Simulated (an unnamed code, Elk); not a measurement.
## Bi: Kohn–Sham core eigenvalues

```
CELL_PARAMETERS angstrom
-1.98143 1.98143 1.98143
1.98143 -1.98143 1.98143
1.98143 1.98143 -1.98143
ATOMIC_POSITIONS crystal
Bi 0.00000 0.00000 0.00000
```

Conventional cell: a = 3.963 Å, b = 3.963 Å, c = 3.963 Å, α = 90.00°, β = 90.00°, γ = 90.00°. Bi (atom 1) is surrounded by 8 Bi at 3.43 Å.

The cell is the one relaxed in the Materials Project (mp-568610), not relaxed further here; entries there can be hypothetical.

The calculation used Elk 11.2.3 with local patches, DFT, PBE, all-electron APW+lo, Dirac cores, scalar-relativistic bands.

Numerical set-up: a Γ-centred 12×12×12 k mesh, Fermi–Dirac smearing of 0.0272 eV, R·Kmax = 8 on the mean sphere radius, lmax = 10, no spin polarisation; the unnamed code's LAPW agrees with Elk's plain run of this crystal in finding no gap (where the two part, Elk's levels and gaps are left out).

Levels are Kohn–Sham eigenvalues in eV below the Fermi level. Cores are solved by the Dirac equation on point nuclei, without Breit or QED terms; the bands are scalar-relativistic. These are initial-state values: measured binding energies are usually larger (except deep s levels of the heaviest atoms), while splittings and shifts carry over better.

Bi (sphere radius 2.80 bohr, 81.12 e inside): 1s 90519.0, 2s 16245.6, 2p1/2 15605.8, 2p3/2 13285.5, 3s 3917.9, 3p1/2 3629.4, 3p3/2 3109.9, 3d3/2 2638.3, 3d5/2 2528.2, 4s 896.14, 4p1/2 770.76, 4p3/2 642.73, 4d3/2 439.18, 4d5/2 415.29, 4f5/2 151.16, 4f7/2 145.67, 5s 153.30, 5p1/2 109.88, 5p3/2 85.23

Problem. What are the spin–orbit splittings of the core shells of Bi?

Solution. 2p 2320.3 eV, 3p 519.5 eV, 3d 110.1 eV, 4p 128.0 eV, 4d 23.9 eV, 4f 5.5 eV, 5p 24.6 eV.

Shifts from these values (positive: deeper below the Fermi level) under changes of the run:

```csv
change,Bi 1s (eV),Bi 5p3/2 (eV)
volume scaled by 0.94,+0.03,+0.05
volume scaled by 0.98,+0.01,+0.01
volume scaled by 1.01,0.00,0.00
volume scaled by 1.04,-0.01,-0.02
volume scaled by 0.96,+0.02,+0.03
volume scaled by 0.99,0.00,+0.01
volume scaled by 1.02,0.00,-0.01
volume scaled by 1.06,-0.01,-0.03
```

Wall-clock times: unnamed code, 9.7 s on one thread (processor not recorded). The unnamed code was a development build.
